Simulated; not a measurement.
**Si under changes of volume**

One of the cells (14.958 Å³/atom); the others are scaled copies at fixed shape and fractional positions:

```
Si
1.0
     0.00000    2.65990    4.64324
     2.42227    0.00000    4.64324
     2.42227    2.65990    0.00000
Si
4
Direct
  0.22023 0.22023 0.77977
  0.77977 0.77977 0.22023
  0.27261 0.72739 0.27261
  0.72739 0.27261 0.72739
```

This isn't the form of Si at room conditions, which is diamond.

- Program: an electronic-structure code
- Functional: LDA
- Potentials or basis: built-in PAW
- Cutoff: 420 eV (not typed: the program's choice for these potentials)
- k mesh: 8 × 8 × 8
- Occupations: fermi-dirac, width 0.05 eV
- Spin: no spin polarisation

```tsv
volume (Å³/atom)	energy over the lowest point (meV/atom)	pressure (GPa)	largest force (eV/Å)
14.061	?	?	?
14.360	6.56	4.4	0.166
14.659	0.93	1.7	0.119
14.958	0.00	-0.7	0.078
15.257	3.26	-2.8	0.040
15.557	10.26	-4.7	0.010
15.856	20.63	-6.4	0.026
```

What does the run at 14.061 Å³/atom give?

Energy over the lowest point 17.45 meV/atom; pressure 7.3 GPa; largest force 0.218 eV/Å.

Worked out: A Birch-Murnaghan fit of order 3 (a polynomial in V^(-2/3)) to the other rows has its minimum at 14.87 Å³/atom with B0 = V·E''(V) = 115 GPa and B' = 4.6 at fixed shape and positions, which overstates the stiffness. It gives 17.42 meV/atom at 14.061 Å³/atom, against the run's 17.45, and -dE/dV = 7.3 GPa, against 7.3.

Energies are extrapolated to zero smearing.

Caveats: the PAW data sets come from PBE, with cores solved anew for the run's functional, which leaves a small shift of forces and pressure.

Time and hardware: 7 timed runs behind this (LDA single point; inputs of 4 atoms) took 1 to 1.5 s of wall time each (median 1 s), on 2 threads of Intel Xeon 6975P-C (Granite Rapids). Launch command: `dft run input.yaml --threads 2 --pin off --max-ram 5632MiB --backend cpu --events-out ev --progress --plain --runs-dir out`. The hosts were shared with other jobs. The program was a development build.
